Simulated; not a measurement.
# LiIn: pressure against volume

LiIn, Fd-3m, a = 6.828 Å. The structure is a COD entry; whether it is the stable form wasn't checked. The program: r2SCAN, PAW, 500 eV, Γ-centred 12×12×12 mesh on 4 atoms, Gaussian smearing 0.10 eV; no spin polarisation. Symmetry fixes shape and atoms, so the cell is only scaled; pressure is positive in compression.

```
V (Å³/atom) P (GPa)
     18.701        ?
     19.298     1.27
     19.895    -0.01
     20.491    -1.08
     21.088    -1.98
```

Task: Take V0 = 19.895 Å³/atom, count pressures from its P0 = -0.01 GPa, fit the third-order Birch–Murnaghan form to the other rows, and predict the missing pressure.

Result: With the Eulerian strain f = ½[(V0/V)^(2/3) − 1] and y = (P − P0)/[3f(1 + 2f)^(5/2)], the form is the line y = B0 + 1.5 B0 (B0′ − 4) f. Rows (f, y): 0.01026, 39.5; -0.00974, 38.5; -0.01904, 38.0. Means f = -0.006173, y = 38.667; Σ(Δf)² = 0.0004483, ΣΔfΔy = 0.02287; the slope is their ratio. y = 38.98 + 51.00 f GPa, so B0 = 39.0 GPa and B0′ = 4 + 2 × (51.00)/(3 × 38.98) = 4.87. At V = 18.701, f = 0.02106, y = 40.05 and P = 2.80 GPa. The run gave 2.79 GPa, so the fit is 0.01 GPa too high, a small miss on the scale of the series. The form still works here, 33 % of the fitted range beyond its end.

Wall-clock times with 4 atoms in the input, where recorded: r2SCAN single point (7 runs), 15 to 23 s each; r2SCAN cell relaxation, 63 s. They ran on one thread of Arm Neoverse V1. Each time covers all that its run computed. The hosts were shared, so the times are rough. The program was a development build.
